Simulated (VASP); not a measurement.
Here is a VASP 6.6.1 calculation.

Contents of INCAR:

```
SYSTEM = MoP2
PREC = Accurate
ENCUT = 520
EDIFF = 1E-7
ISMEAR = 0
SIGMA = 0.02
LREAL = .False.
LASPH = .True.
NELM = 60
ALGO = Fast
ISIF = 2
LWAVE = .False.
LCHARG = .True.
GGA = PE
LELF = .True.
```

File KPOINTS:

```
regular mesh
0
Gamma
  9 9 6
  0 0 0
```

POSCAR

```
MoP2
1.0
    1.5816962839     -5.5984783355      0.0000000000
    1.5816962839      5.5984783355      0.0000000000
    0.0000000000      0.0000000000      4.9944228700
Mo P
2 4
Direct
    0.0935250400      0.9064749600      0.9990660400
    0.9064749600      0.0935250400      0.4990660400
    0.7003533300      0.2996466700      0.6957075300
    0.2996466700      0.7003533300      0.1957075300
    0.4308797000      0.5691203000      0.8802274400
    0.5691203000      0.4308797000      0.3802274400
```

Potentials or basis: VASP PAW PBE potentials, release 64 (Mo_sv, P).

The run is started by

```sh
$ cat potpaw_PBE.64/Mo_sv/POTCAR potpaw_PBE.64/P/POTCAR > POTCAR
$ mpirun -np 1 vasp_std > vasp.out
```

Task: Predict the band gap on the k mesh.

Result: None (metal or under the smearing width).

Task: Estimate the pressure.

Result: 1.3 GPa.

Task: What does it give for the largest force?

Result: 0.290 eV/Å.

Forces on the atoms (eV/Å):
```
Mo   0.000  0.018 -0.021
Mo   0.000 -0.018 -0.021
P    0.000 -0.274  0.097
P    0.000  0.274  0.097
P    0.000 -0.020 -0.076
P    0.000  0.020 -0.076
```

The VASP run behind this (6 atoms in its input) took 6.6 min on one MPI rank of Intel Xeon Platinum 8375C (Ice Lake). The host was shared, so the time is rough.
